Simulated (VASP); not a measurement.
CsI, 2 atoms in the cell. Symmetry: Fm-3m, No. 225, cubic system. Conventional cell: a = 7.810 Å, b = 7.810 Å, c = 7.810 Å, α = 90.00°, β = 90.00°, γ = 90.00°. Around Cs (site symmetry m-3m) lie 6 I at 3.91 Å. Around I (site symmetry m-3m) lie 6 Cs at 3.91 Å. The cell comes from a database or a generator and needn't be the stable form of this composition.

```yaml
Program: VASP 6.6.1
Task: single point
Functional: PBE
Potentials_or_basis: VASP PAW PBE potentials, release 64 (Cs_sv, I)
Cutoff: 500 eV
k_mesh: 6 × 6 × 6
Occupations: gaussian, width 0.02 eV
Spin: no spin polarisation
Further_INCAR_settings: ALGO = Normal; EDIFF = 1.00e-06; NBANDS = 15
```

Potentials or basis: VASP PAW PBE potentials, release 64 (Cs_sv, I).

Launch:

```sh
$ python run.py
```

Hardware: 1 thread of Intel(R) Xeon(R) Platinum 8375C CPU @ 2.90GHz (Ice Lake) (shared host).

Q: Estimate the wall time of this run.

A: Run time: 58 s on 1 thread of Intel(R) Xeon(R) Platinum 8375C CPU @ 2.90GHz (Ice Lake), with other jobs on the host, peak memory 0.24 GiB. Counts: scf iterations 13, k points 16.
